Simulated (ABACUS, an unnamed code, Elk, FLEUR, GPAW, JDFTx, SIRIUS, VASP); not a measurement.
## HfO2: 9 runs at one level of theory

```
CELL_PARAMETERS angstrom
0.00000 2.55750 2.55750
2.55750 0.00000 2.55750
2.55750 2.55750 0.00000
ATOMIC_POSITIONS crystal
Hf 0.00000 0.00000 0.00000
O 0.75000 0.75000 0.75000
O 0.25000 0.25000 0.25000
```

Measurements of this composition are mostly on another form, of space group No. 14.

Alike in all runs: task equation of state; functional PBEsol; k mesh 9 × 9 × 9; occupations fermi-dirac, width 0.05 eV; no spin polarisation; no spin-orbit coupling.

| program and potentials | plane-wave cutoff (eV) | notes | equilibrium volume (Å³/atom) | bulk modulus (GPa) |
| --- | --- | --- | --- | --- |
| SIRIUS, all-electron FP-LAPW, apw+lo standard | - | - | 10.69 | 263.7 |
| VASP, PBE PAW files Hf_pv, O, 520 eV | 520 | potentials made for PBE | 10.55 | 271.6 |
| GPAW, PAW data sets generated for this functional | 800 | - | 10.70 | 270.9 |
| JDFTx, PseudoDojo-SR-PBEsol-0.4.1-standard with smoothed tails | 1143 | - | 10.56 | 268.3 |
| ABACUS, PseudoDojo NC SR 0.4.1 PBEsol standard, plane waves | 1143 | - | 10.55 | 268.3 |
| Elk, all-electron APW+lo, large basis | - | - | 10.69 | 264.0 |
| SIRIUS, PseudoDojo 0.4.1 PBEsol standard (scalar relativistic) | 1152 | - | 10.55 | 268.3 |
| unnamed code, all-electron LAPW, scalar-relativistic | - | - | 10.69 | 264.9 |
| FLEUR, all-electron, FLAPW | - | - | 10.69 | 266.5 |

The equilibrium volume spans 10.55 (VASP, PBE PAW files Hf_pv, O, 520 eV) to 10.70 Å³/atom (GPAW, PAW data sets generated for this functional), with all-electron results at 10.69. The bulk modulus spans 263.7 (SIRIUS, all-electron FP-LAPW, apw+lo standard) to 271.6 GPa (VASP, PBE PAW files Hf_pv, O, 520 eV), with all-electron results at 263.7 to 266.5.

Differences between rows come from potentials, basis sets and numerical settings, since the functional is the same but for its coding. Runs on potential files found faulty are left out.

Wall times with 3 atoms in the input, where recorded: PBEsol equation of state in the unnamed code, 34 s on 2 threads. The hosts were shared with other jobs. The unnamed code was a development build.
